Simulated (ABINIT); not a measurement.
# CuO (Tenorite) (C2/c) in ABINIT: notebook

Runs on CuO (Tenorite). Level: PBE. Tasks: single point.

Everything below comes from runs of ABINIT 10.8.3 (patched build). Logs are shortened: lines on timing, memory, paths and dates and some standing lists are left out, and cuts for length are marked. The log counts tension as positive stress, the text compression.

## Step 1: The structure

The structure is monoclinic, space group C2/c (No. 15). Conventional cell: a = 4.684 Å, b = 3.423 Å, c = 5.129 Å, α = 90.00°, β = 99.54°, γ = 90.00°. Cu (site symmetry -1) has 4 O at 1.95 to 1.96 Å as nearest neighbours. O (site symmetry 2) is surrounded by 4 Cu at 1.95 to 1.96 Å.

## Step 2: Single point, PBE

run.abi

```
# Pseudopotentials
pp_dirpath "./"
pseudos "Cu_ONCV_PBE-1.2.upf, O_ONCV_PBE-1.2.upf"

# Structure
acell 3*1.0
rprim
     4.4254551250    -3.2338883171     0.0000000000
     4.4254551250     3.2338883171     0.0000000000
    -1.6063190351     0.0000000000     9.5579879301
ntypat 2
znucl 29 8
natom 4
typat 1 1 2 2
xred
     0.5000000000     0.0000000000     0.5000000000
     0.0000000000     0.5000000000     0.0000000000
     0.4184000000     0.5816000000     0.7500000000
     0.5816000000     0.4184000000     0.2500000000
chkprim 0
chksymtnons 0
tolsym 1.0e-6

# Plane-wave basis
ecut 42.0

# k points
kptopt 1
ngkpt 8 8 4
nshiftk 1
shiftk 0.0 0.0 0.0

# Exchange and correlation
ixc 11

# Bands and occupations
nband 30
occopt 3
tsmear 0.05 eV

# SCF cycle
nstep 100
tolvrs 1.0e-10

# Output
iomode 3
prtwf 0
prteig 0
prtebands 0
prtden 1
prtvha 1
prtvclmb 1
prtpot 1
prtelf 1
```

Potentials or basis: SG15 NC PBE v1.2.

Launch:

```sh
abinit run.abi > log 2>&1
```

run.abo:

```text
.Version 10.8.3 of ABINIT
 Symmetries : space group C2/c (# 15); Bravais mC (1-face-center monocl.)
================================================================================
 Values of the parameters that define the memory need of the present run
     intxc =       0    ionmov =       0      iscf =       7    lmnmax =       6
     lnmax =       6     mgfft =      60  mpssoang =       3    mqgrid =    3001
     natom =       4  nloc_mem =       1    nspden =       1   nspinor =       1
    nsppol =       1      nsym =       4    n1xccc =       0    ntypat =       2
    occopt =       3   xclevel =       2
       mpw =        3580          nfft =       61440          nkpt =          78
================================================================================
================================================================================

--------------------------------------------------------------------------------
------------- Echo of variables that govern the present computation ------------
--------------------------------------------------------------------------------
 -outvars: echo values of preprocessed input variables --------
            acell      1.0000000000E+00  1.0000000000E+00  1.0000000000E+00 Bohr
              amu      6.35460000E+01  1.59994000E+01
          chkprim           0
      chksymtnons           0
             ecut      4.20000000E+01 Hartree
                       outvar_i_n : Printing only first  50 k-points.
              ixc          11
                       outvar_i_n : Printing only first  50 k-points.
         kptrlatt        8    0    0      0    8    0      0    0    4
          kptrlen      3.87681094E+01
            natom           4
            nband          30
            ngfft          32      32      60
             nkpt          78
            nstep         100
             nsym           4
           ntypat           2
                       prtocc : prtvol=0, do not print more k-points.
           occopt           3
        prtebands           0
           prteig           0
           prtelf           1
           prtpot           1
         prtvclmb           1
           prtvha           1
            prtwf           0
            rprim      4.4254551250E+00 -3.2338883171E+00  0.0000000000E+00
                       4.4254551250E+00  3.2338883171E+00  0.0000000000E+00
                      -1.6063190351E+00  0.0000000000E+00  9.5579879301E+00
          spgroup          15
           tolsym      1.00000000E-06
           tolvrs      1.00000000E-10
           tsmear      1.83746611E-03 Hartree
            typat      1  1  2  2
                       outvars : Printing only first  50 k-points.
           xangst      7.4591128610E-01 -8.5564999943E-01  2.5289346956E+00
                       1.1709249992E+00  8.5564999943E-01  0.0000000000E+00
                       1.7043294288E+00  2.7928415981E-01  3.7934020434E+00
                       2.1293431419E+00 -2.7928415981E-01  1.2644673478E+00
            xcart      1.4095680449E+00 -1.6169441585E+00  4.7789939650E+00
                       2.2127275625E+00  1.6169441585E+00  0.0000000000E+00
                       3.2207158487E+00  5.2777057335E-01  7.1684909476E+00
                       4.0238753662E+00 -5.2777057335E-01  2.3894969825E+00
             xred      5.0000000000E-01 -1.0728731168E-17  5.0000000000E-01
                      -7.0879119052E-18  5.0000000000E-01  0.0000000000E+00
                       4.1840000000E-01  5.8160000000E-01  7.5000000000E-01
                       5.8160000000E-01  4.1840000000E-01  2.5000000000E-01
            znucl       29.00000    8.00000

================================================================================

 chkinp: Checking input parameters for consistency.

================================================================================
== DATASET  1 ==================================================================

--- !DatasetInfo
iteration_state: {dtset: 1, }
dimensions: {natom: 4, nkpt: 78, mband: 30, nsppol: 1, nspinor: 1, nspden: 1, mpw: 3580, }
cutoff_energies: {ecut:  42.0, pawecutdg:  -1.0, }
electrons: {nelect:   5.00000000E+01, charge:   0.00000000E+00, occopt:   3.00000000E+00, tsmear:   1.83746611E-03, }
meta: {optdriver: 0, ionmov: 0, optcell: 0, iscf: 7, paral_kgb: 0, }
...

 Exchange-correlation functional for the present dataset will be:
  GGA: Perdew-Burke-Ernzerhof functional - ixc=11
  J.P.Perdew, K.Burke, M.Ernzerhof, PRL 77, 3865 (1996)

 Real(R)+Recip(G) space primitive vectors, cartesian coordinates (Bohr,Bohr^-1):
 R(1)=  4.4254551 -3.2338883  0.0000000  G(1)=  0.1129827 -0.1546126  0.0189879
 R(2)=  4.4254551  3.2338883  0.0000000  G(2)=  0.1129827  0.1546126  0.0189879
 R(3)= -1.6063190  0.0000000  9.5579879  G(3)=  0.0000000  0.0000000  0.1046245
 Unit cell volume ucvol=  2.7357691E+02 bohr^3
 Angles (23,13,12)=  9.76901193E+01  9.76901193E+01  7.23147146E+01 degrees

 getcut: wavevector=  0.0000  0.0000  0.0000  ngfft=  32  32  60
         ecut(hartree)=     42.000   => boxcut(ratio)=   2.00133

--- Pseudopotential description ------------------------------------------------
- pspini: atom type   1  psp file is ./Cu_ONCV_PBE-1.2.upf
12 -101130 2 -1 602                           pspcod,pspxc,lmax,lloc,mmax
     nproj     2     2     2

- pspini: atom type   2  psp file is ./O_ONCV_PBE-1.2.upf
12 -101130 1 -1 602                           pspcod,pspxc,lmax,lloc,mmax
     nproj     2     2     0

   3.63525848E+03                                ecore*ucvol(ha*bohr**3)
--------------------------------------------------------------------------------

================================================================================

--- !BeginCycle
iteration_state: {dtset: 1, }
solver: {iscf: 7, nstep: 100, nline: 4, wfoptalg: 0, }
tolerances: {tolvrs: 1.00E-10, }
...

     iter   Etot(hartree)      deltaE(h)  residm     vres2
 ETOT  1  -395.68125310930    -3.957E+02 4.828E-01 1.265E+03
 ETOT  2  -395.18367397055     4.976E-01 8.901E-02 6.574E+03
 ETOT  3  -397.00533032559    -1.822E+00 2.587E-02 2.890E+02
 ETOT  4  -397.08302964850    -7.770E-02 2.355E-02 2.233E+01
 ETOT  5  -397.08851554089    -5.486E-03 1.902E-03 3.558E+00
 ETOT  6  -397.08931678746    -8.012E-04 1.346E-03 8.497E-01
 ETOT  7  -397.08956206140    -2.453E-04 9.183E-04 6.014E-02
 ETOT  8  -397.08958044652    -1.839E-05 6.944E-04 3.406E-04
 ETOT  9  -397.08958055498    -1.085E-07 5.328E-04 7.919E-07
 ETOT 10  -397.08958055529    -3.002E-10 3.632E-04 4.552E-08
 ETOT 11  -397.08958055530    -1.762E-11 2.512E-04 9.973E-10
 ETOT 12  -397.08958055530     4.093E-12 2.605E-04 6.041E-11

 At SCF step   12       vres2   =  6.04E-11 < tolvrs=  1.00E-10 =>converged.

 Compute ELF
--------------------------------------------------------------------------------

 Compute kinetic energy density

 Compute gradient of the electron density
 Electron Localization Function (ELF) [min:0;max:1]
)     Maximum=    8.5982E-01  at reduced coord.    0.5938    0.5625    0.8167
)     Minimum=    6.5446E-04  at reduced coord.    0.5938    0.4063    0.2500
   Integrated=    7.4478E+01

--------------------------------------------------------------------------------
 End of ELF section

 Cartesian components of stress tensor (hartree/bohr^3)
  sigma(1 1)= -1.89318699E-04  sigma(3 2)=  0.00000000E+00
  sigma(2 2)= -2.29950389E-04  sigma(3 1)=  3.46049720E-05
  sigma(3 3)= -1.67265775E-04  sigma(2 1)=  0.00000000E+00

--- !ResultsGS
iteration_state: {dtset: 1, }
comment   : Summary of ground state results
lattice_vectors:
- [  4.4254551,  -3.2338883,   0.0000000, ]
- [  4.4254551,   3.2338883,   0.0000000, ]
- [ -1.6063190,   0.0000000,   9.5579879, ]
lattice_lengths: [   5.48112,    5.48112,    9.69203, ]
lattice_angles: [ 97.690,  97.690,  72.315, ] # degrees, (23, 13, 12)
lattice_volume:   2.7357691E+02
convergence: {deltae:  4.093E-12, res2:  6.041E-11, residm:  2.605E-04, diffor: null, }
etotal    :  -3.97089581E+02
entropy   :   0.00000000E+00
fermie    :   1.99649447E-01
cartesian_stress_tensor: # hartree/bohr^3
- [ -1.89318699E-04,   0.00000000E+00,   3.46049720E-05, ]
- [  0.00000000E+00,  -2.29950389E-04,   0.00000000E+00, ]
- [  3.46049720E-05,   0.00000000E+00,  -1.67265775E-04, ]
pressure_GPa:   5.7522E+00
xred      :
- [  5.0000E-01,  -1.0729E-17,   5.0000E-01, Cu]
- [ -7.0879E-18,   5.0000E-01,   0.0000E+00, Cu]
- [  4.1840E-01,   5.8160E-01,   7.5000E-01,  O]
- [  5.8160E-01,   4.1840E-01,   2.5000E-01,  O]
cartesian_forces: # hartree/bohr
- [ -0.00000000E+00,  -0.00000000E+00,   8.51133142E-32, ]
- [ -0.00000000E+00,  -0.00000000E+00,   8.51133142E-32, ]
- [  1.01155040E-19,  -5.07485628E-03,   1.05337406E-20, ]
- [ -1.01155040E-19,   5.07485628E-03,  -1.05337406E-20, ]
force_length_stats: {min:   8.51133142E-32, max:   5.07485628E-03, mean:   2.53742814E-03, }
...

 Integrated electronic density in atomic spheres:
 ------------------------------------------------
 Atom  Sphere_radius  Integrated_density
    1        2.00000         17.32113850
    2        2.00000         17.32113850
    3        2.00000          6.19714061
    4        2.00000          6.19714061
================================================================================

 ----iterations are completed or convergence reached----

 Mean square residual over all n,k,spin=   27.033E-08; max=  26.046E-05
 reduced coordinates (array xred) for    4 atoms
       0.500000000000     -0.000000000000      0.500000000000
      -0.000000000000      0.500000000000      0.000000000000
       0.418400000000      0.581600000000      0.750000000000
       0.581600000000      0.418400000000      0.250000000000
 rms dE/dt=  9.4752E-03; max dE/dt=  1.6412E-02; dE/dt below (all hartree)
    1       0.000000000000      0.000000000000      0.000000000000
    2       0.000000000000      0.000000000000      0.000000000000
    3      -0.016411518422      0.016411518422      0.000000000000
    4       0.016411518422     -0.016411518422      0.000000000000

 cartesian coordinates (angstrom) at end:
    1      0.74591128609860    -0.85564999942690     2.52893469563177
    2      1.17092499921757     0.85564999942690     0.00000000000000
    3      1.70432942875669     0.27928415981294     3.79340204344765
    4      2.12934314187566    -0.27928415981294     1.26446734781588

 cartesian forces (hartree/bohr) at end:
    1     -0.00000000000000    -0.00000000000000     0.00000000000000
    2     -0.00000000000000    -0.00000000000000     0.00000000000000
    3      0.00000000000000    -0.00507485627617     0.00000000000000
    4     -0.00000000000000     0.00507485627617    -0.00000000000000
 frms,max,avg= 2.0718014E-03 5.0748563E-03   0.000E+00  0.000E+00  0.000E+00 h/b

 cartesian forces (eV/Angstrom) at end:
    1     -0.00000000000000    -0.00000000000000     0.00000000000000
    2     -0.00000000000000    -0.00000000000000     0.00000000000000
    3      0.00000000000000    -0.26095960204273     0.00000000000000
    4     -0.00000000000000     0.26095960204273    -0.00000000000000
 frms,max,avg= 1.0653631E-01 2.6095960E-01   0.000E+00  0.000E+00  0.000E+00 e/A
 length scales=  1.000000000000  1.000000000000  1.000000000000 bohr
              =  0.529177210544  0.529177210544  0.529177210544 angstroms
 Fermi (or HOMO) energy (hartree) =   0.19965   Average Vxc (hartree)=  -0.44917
 Eigenvalues (hartree) for nkpt=  78  k points:
 kpt#   1, nband= 30, wtk=  0.00391, kpt=  0.0000  0.0000  0.0000 (reduced coord)
  -3.93624   -3.93622   -2.37679   -2.37678   -2.37519   -2.37489   -2.35879   -2.35877
  -0.53159   -0.48260   -0.09949   -0.00530    0.00971    0.07971    0.08609    0.08623
   0.08895    0.09240    0.10204    0.10554    0.11368    0.11997    0.12244    0.14067
   0.20732    0.23354    0.26395    0.42383    0.50033    0.69449
      occupation numbers for kpt#   1
   2.00000    2.00000    2.00000    2.00000    2.00000    2.00000    2.00000    2.00000
   2.00000    2.00000    2.00000    2.00000    2.00000    2.00000    2.00000    2.00000
   2.00000    2.00000    2.00000    2.00000    2.00000    2.00000    2.00000    2.00000
   0.03032    0.00000    0.00000    0.00000    0.00000    0.00000
 prteigrs : prtvol=0 or 1, do not print more k-points.

--- !EnergyTerms
iteration_state     : {dtset: 1, }
comment             : Components of total free energy in Hartree
kinetic             :  1.89588199156621E+02
hartree             :  1.30657114499696E+02
xc                  : -4.18386996600506E+01
Ewald energy        : -2.48584466499543E+02
psp_core            :  1.32878851121667E+01
local_psp           : -3.14735427099024E+02
non_local_psp       : -1.25463528232934E+02
internal            : -3.97088922723068E+02
'-kT*entropy'       : -6.57832230139959E-04
total_energy        : -3.97089580555299E+02
total_energy_eV     : -1.08053579507448E+04
band_energy         : -4.38402067759188E+01
...

 Cartesian components of stress tensor (hartree/bohr^3)
  sigma(1 1)= -1.89318699E-04  sigma(3 2)=  0.00000000E+00
  sigma(2 2)= -2.29950389E-04  sigma(3 1)=  3.46049720E-05
  sigma(3 3)= -1.67265775E-04  sigma(2 1)=  0.00000000E+00

-Cartesian components of stress tensor (GPa)         [Pressure=  5.7522E+00 GPa]
- sigma(1 1)= -5.56994844E+00  sigma(3 2)=  0.00000000E+00
- sigma(2 2)= -6.76537401E+00  sigma(3 1)=  1.01811343E+00
- sigma(3 3)= -4.92112900E+00  sigma(2 1)=  0.00000000E+00

== END DATASET(S) ==============================================================
================================================================================

 -outvars: echo values of variables after computation  --------
            acell      1.0000000000E+00  1.0000000000E+00  1.0000000000E+00 Bohr
           etotal     -3.9708958056E+02
            fcart     -0.0000000000E+00 -0.0000000000E+00  8.5113314163E-32
                      -0.0000000000E+00 -0.0000000000E+00  8.5113314163E-32
                       1.0115503955E-19 -5.0748562762E-03  1.0533740612E-20
                      -1.0115503955E-19  5.0748562762E-03 -1.0533740612E-20
            rprim      4.4254551250E+00 -3.2338883171E+00  0.0000000000E+00
                       4.4254551250E+00  3.2338883171E+00  0.0000000000E+00
                      -1.6063190351E+00  0.0000000000E+00  9.5579879301E+00
           strten     -1.8931869930E-04 -2.2995038882E-04 -1.6726577494E-04
                       0.0000000000E+00  3.4604972003E-05  0.0000000000E+00
           xangst      7.4591128610E-01 -8.5564999943E-01  2.5289346956E+00
                       1.1709249992E+00  8.5564999943E-01  0.0000000000E+00
                       1.7043294288E+00  2.7928415981E-01  3.7934020434E+00
                       2.1293431419E+00 -2.7928415981E-01  1.2644673478E+00
             xred      5.0000000000E-01 -1.0728731168E-17  5.0000000000E-01
                      -7.0879119052E-18  5.0000000000E-01  0.0000000000E+00
                       4.1840000000E-01  5.8160000000E-01  7.5000000000E-01
                       5.8160000000E-01  4.1840000000E-01  2.5000000000E-01
 Calculation completed.
```

It took 5 min on 1 thread of Arm Neoverse V1, shared host; peak memory 0.19 GiB.

Results:

- Free energy: -10805.3580 eV
- Pressure: 5.8 GPa
- Largest force: 0.261 eV/Å
- Band gap on the k mesh: none (metal or under the smearing width)
- Valence electrons inside the program's atomic spheres: Cu 17.32; O 6.20

Forces on the atoms (eV/Å):
```
Cu   0.000  0.000  0.000
Cu   0.000  0.000  0.000
O    0.000 -0.261  0.000
O    0.000  0.261  0.000
```

Caveat: the run has no spin polarisation; semilocal functionals often make such compounds metallic where correlation or magnetic order opens a gap, which also shifts bond lengths.

## Step 3: Single point, PBE

run.abi: that of step 2 with these lines changed.

```diff
@@ -2,3 +2,3 @@
 pp_dirpath "./"
-pseudos "Cu_ONCV_PBE-1.2.upf, O_ONCV_PBE-1.2.upf"
+pseudos "Cu.upf, O.upf"
 
@@ -24,3 +24,3 @@
 # Plane-wave basis
-ecut 42.0
+ecut 46.0
```

Potentials or basis: unnamed-code NC PBE.

Launch:

```sh
abinit run.abi > log 2>&1
```

Run time: 7.4 min. Hardware: 1 thread of Arm Neoverse V1, shared host; peak memory 0.21 GiB.

It converged, with:

```
Free energy                                           : -11252.8904 eV
Pressure                                              : 5.7 GPa
Largest force                                         : 0.268 eV/Å
Band gap on the k mesh                                : none (metal or under the smearing width)
Valence electrons inside the program's atomic spheres : Cu 17.31; O 6.20
```

Forces on the atoms (eV/Å):
```
Cu   0.000  0.000  0.000
Cu   0.000  0.000  0.000
O    0.000 -0.268  0.000
O    0.000  0.268  0.000
```

Stress tensor (GPa, compression positive):
```
 5.44  0.00 -1.02
 0.00  6.88  0.00
-1.02  0.00  4.80
```

Levels at points of the mesh, in eV from the Fermi level:
```
           k point  band 21  band 22  band 23  band 24  band 25  band 26  band 27  band 28  band 29  band 30
(0.00, 0.00, 0.00)    -2.34    -2.17    -2.11    -1.61     0.20     0.92     1.70     6.01     8.12    13.35
(0.50, 0.00, 0.00)    -2.00    -1.56    -1.49    -1.36    -0.02     0.23     4.84     6.29     6.92    11.30
(0.50, 0.50, 0.00)    -2.08    -2.08    -1.67    -1.16    -0.62     1.05     3.32     7.07     8.49     9.99
(0.00, 0.00, 0.50)    -2.18    -2.18    -1.49    -1.49     0.22     0.22     3.91     3.91    11.67    11.67
(0.50, 0.00, 0.50)    -2.16    -2.10    -1.68    -1.55    -0.09     0.73     5.09     6.51     8.03     8.55
(0.50, 0.50, 0.50)    -1.62    -1.62    -1.25    -1.25    -0.44    -0.44     5.20     5.20     8.99     8.99
```

Caveat: the run has no spin polarisation; semilocal functionals often make such compounds metallic where correlation or magnetic order opens a gap, which also shifts bond lengths.

## Step 4: Single point, PBE

run.abi: that of step 3 with these lines changed.

```diff
@@ -2,3 +2,3 @@
 pp_dirpath "./"
-pseudos "Cu.upf, O.upf"
+pseudos "29_Cu_19_1.7_1.9_pbe_n_v1.0.psp8, 08_O_6_1.2_1.4_pbe_n_v1.0.psp8"
 
@@ -24,3 +24,3 @@
 # Plane-wave basis
-ecut 46.0
+ecut 40.0
```

Potentials or basis: SPMS NC PBE v1.0.

Launch:

```sh
abinit run.abi > log 2>&1
```

Wall time 5.3 min (1 thread of Arm Neoverse V1, shared host); peak memory 0.18 GiB.

It converged, with:

```yaml
Free_energy: -10834.0331 eV
Pressure: 6.0 GPa
Largest_force: 0.276 eV/Å
Band_gap_on_the_k_mesh: none (metal or under the smearing width)
Valence_electrons_inside_the_program's_atomic_spheres: Cu 17.29; O 6.21
```

Forces on the atoms (eV/Å):
```
Cu   0.000  0.000  0.000
Cu   0.000  0.000  0.000
O    0.000 -0.276  0.000
O    0.000  0.276  0.000
```

Stress tensor (GPa, compression positive):
```
 5.62  0.00 -1.07
 0.00  7.20  0.00
-1.07  0.00  5.11
```

Levels at points of the mesh, in eV from the Fermi level:
```tsv
k point	band 22	band 23	band 24	band 25	band 26	band 27	band 28	band 29
(0.00, 0.00, 0.00)	-2.13	-2.06	-1.58	0.20	0.92	1.66	5.96	8.06
(0.50, 0.00, 0.00)	-1.52	-1.48	-1.31	-0.02	0.23	4.78	6.23	6.86
(0.50, 0.50, 0.00)	-2.03	-1.64	-1.11	-0.60	1.04	3.26	7.01	8.43
(0.00, 0.00, 0.50)	-2.15	-1.47	-1.47	0.21	0.21	3.86	3.86	11.62
(0.50, 0.00, 0.50)	-2.05	-1.63	-1.51	-0.08	0.73	5.03	6.45	7.98
(0.50, 0.50, 0.50)	-1.59	-1.21	-1.21	-0.43	-0.43	5.15	5.15	8.92
```

Caveat: the run has no spin polarisation; semilocal functionals often make such compounds metallic where correlation or magnetic order opens a gap, which also shifts bond lengths.

[end of part 1 of 2]
